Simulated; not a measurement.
Ti2Sn:

```
CELL_PARAMETERS angstrom
4.65300 0.00000 0.00000
-2.32650 4.02962 0.00000
0.00000 0.00000 5.70000
ATOMIC_POSITIONS crystal
Sn 0.66667 0.33333 0.75000
Sn 0.33333 0.66667 0.25000
Ti 0.00000 0.00000 0.50000
Ti 0.00000 0.00000 0.00000
Ti 0.66667 0.33333 0.25000
Ti 0.33333 0.66667 0.75000
```

- Program: an electronic-structure code
- Task: relaxation of cell and atoms
- Functional: LDA
- Potentials or basis: built-in PAW
- Cutoff: 420 eV (not typed: the program's choice for these potentials)
- k mesh: 7 × 7 × 5
- Occupations: fermi-dirac, width 0.05 eV
- Spin: no spin polarisation

At the start: volume 17.81 Å³/atom.

Task: How do energy, volume and symmetry change on relaxing?

Result: It ends after 7 steps and the volume is 17.15 Å³/atom (-3.7 %); space group P6_3/mmc (No. 194, to 0.05 Å).

Step by step:
```tsv
step	energy change (eV)	largest force (eV/Å)	volume (Å³)
1	0.0000	0.0000	106.87
2	-0.0821	0.0000	100.21
3	-0.1137	0.0000	103.17
4	-0.1143	0.0000	102.89
5	-0.1134	0.0000	102.89
6	-0.1134	0.0000	102.87
7	-0.1134	0.0000	102.87
```

Final structure:
```cif
data_structure
_symmetry_space_group_name_H-M 'P 1'
_symmetry_Int_Tables_number 1
_cell_length_a 4.6482
_cell_length_b 4.6482
_cell_length_c 5.4979
_cell_angle_alpha 90.000
_cell_angle_beta 90.000
_cell_angle_gamma 120.000
_cell_volume 102.87
loop_
_atom_site_label
_atom_site_type_symbol
_atom_site_fract_x
_atom_site_fract_y
_atom_site_fract_z
_atom_site_occupancy
Sn1 Sn 0.66667 0.33333 0.75000 1
Sn2 Sn 0.33333 0.66667 0.25000 1
Ti1 Ti 0.00000 0.00000 0.50000 1
Ti2 Ti 0.00000 0.00000 0.00000 1
Ti3 Ti 0.66667 0.33333 0.25000 1
Ti4 Ti 0.33333 0.66667 0.75000 1
```

Caveat: the plane-wave basis is chosen anew once the cell has moved, so the energies of steps on either side of that aren't comparable; the PAW data sets come from PBE, with cores solved anew for the run's functional, which leaves a small shift of forces and pressure.

A run of the LDA cell relaxation behind this (6 atoms in its input) took 33 s (wall time) on one thread of Intel Xeon at 2.3 GHz, with a peak memory of 0.46 GiB. Command: `dft run input.yaml --threads 1 --pin off --max-ram 3584MiB --backend cpu --events-out ev --progress --plain --runs-dir out`. The host was shared with other jobs. The program was a development build.
